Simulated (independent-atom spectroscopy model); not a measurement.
Model calculation of the refractive index n = 1 − δ + i β from Henke atomic scattering factors, independent atoms; the tables cover 30 eV to 30 keV.

The intended calculation: K₂HfF₆, density 4.875 g/cm³, photon energy 524.9 eV.

Question: The run returned δ = 2.131e+00 and β = 8.573e-01. What was wrong with the input?

Answer: The density was typed in kg/m³, 1000 times too large, and δ and β scale with it. The sound input gives δ = 2.131e-03 and β = 8.573e-04. The typed input was:

```yaml
formula: K2HfF6
density: 4875   # g/cm3
photon_energy: 524.9   # eV
```
